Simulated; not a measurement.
Ag2S: the effect of functional

The system is Ag2S.

```
CELL_PARAMETERS angstrom
0.00000 3.12399 3.12399
3.12399 0.00000 3.12399
3.12399 3.12399 0.00000
ATOMIC_POSITIONS crystal
Ag 0.25000 0.25000 0.25000
Ag 0.75000 0.75000 0.75000
S 0.00000 0.00000 0.00000
```

The cell is a database's computed one.

Alike in all runs:

| Property | Result |
| --- | --- |
| Program | unnamed code |
| Task | band structure |
| Potentials or basis | built-in PAW |
| k mesh | 7 × 7 × 7 |
| Occupations | fermi-dirac, width 0.05 eV |
| Spin | no spin polarisation |

One run gave: pressure -0.3 GPa. Which functional did it use?
A. PBE
B. r2SCAN
C. revPBE
D. PBEsol
E. RPBE

A.

| functional | cutoff | pressure (GPa) |
| --- | --- | --- |
| PBE | 420 eV (not typed: the program's choice for these potentials) | -0.3 |
| PBEsol | 420 eV (not typed: the program's choice for these potentials) | -5.1 |
| RPBE | 420 eV (not typed: the program's choice for these potentials) | 2.6 |
| revPBE | 420 eV (not typed: the program's choice for these potentials) | 1.8 |
| BLYP | 420 eV (not typed: the program's choice for these potentials) | 4.9 |
| r2SCAN | 500 eV (not typed: the program's choice for these potentials) | -1.8 |

Caveats: the PAW data sets come from PBE, with cores solved anew for the run's functional, which leaves a small shift of forces and pressure (some runs).

Wall time of the runs with 3 atoms in the input: RPBE band structure, 2.5 s; PBEsol band structure, 2.7 s; revPBE band structure, 3.2 s; PBE band structure, 3.7 s; BLYP band structure, 3.9 s; r2SCAN band structure, 5.8 s. They ran on 2 threads of Intel Xeon 6975P-C (Granite Rapids). Each time covers all that its run computed. The hosts were shared, so the times are rough. The program was a development build.
